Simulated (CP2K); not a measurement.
Runs of CP2K 2026.2 on AlP. Symmetry: F-43m, No. 216, cubic system. The conventional cell has a = 5.451 Å, b = 5.451 Å, c = 5.451 Å, α = 90.00°, β = 90.00°, γ = 90.00°. P (site symmetry -43m) has 4 Al at 2.36 Å as nearest neighbours. Al (site symmetry -43m) has 4 P at 2.36 Å as nearest neighbours. 

```tsv
level	potentials or basis	smearing	EPS_DEFAULT	NGRIDS	bands added on the path	CUTOFF of the grids	gap on the mesh (eV)	pressure (GPa)
TB-mBJ	POTENTIAL_UZH P GTH-PBE-q5, Al GTH-PBE-q3; TZVP-MOLOPT-PBE-GTH basis	fermi-dirac 0.05 eV	1.0E-10	5	6	675 Ry	(b)	-
LDA	GTH_POTENTIALS P GTH-PADE-q5, Al GTH-PADE-q3; TZVP-MOLOPT-PBE-GTH basis	fermi-dirac 0.05 eV	1.0E-9	5	6	450 Ry	1.52	-1.2
r2SCAN	POTENTIAL_UZH P GTH-SCAN-q5, Al GTH-SCAN-q3; TZVP-MOLOPT-SCAN-GTH basis	fermi-dirac 0.05 eV	1.0E-9	4	2	675 Ry	2.02	0.7
PBEsol	POTENTIAL_UZH P GTH-PBE-q5, Al GTH-PBE-q3; TZVP-MOLOPT-PBE-GTH basis	fermi-dirac 0.01 eV	1.0E-9	4	2	450 Ry	1.47	(a)
```

Alike in all rows: task band structure; no spin polarisation; cell as given; k mesh 8 × 8 × 8.

Problem. Estimate the missing entries.

Solution. (a) 2.3; (b) 2.12.

Caveats: the basis of atomic orbitals isn't converged, which shifts pressures, moduli and gaps; the potentials were made for another functional, which shifts forces and pressure (some runs); this is a model potential without an energy functional, so only levels have meaning (some runs).

Wall-clock times with 2 atoms in the input: LDA band structure, 20 s; PBEsol band structure, 22 s; r2SCAN band structure, 43 s; TB-mBJ band structure, 72 s. They ran on one thread of Arm Neoverse V2. Launch command: `OMP_NUM_THREADS=1 cp2k.psmp -i alp_bands.inp -o alp_bands.out`. The times give a sense of scale, and aren't a controlled comparison. The hosts were shared with other jobs, which can slow a run.
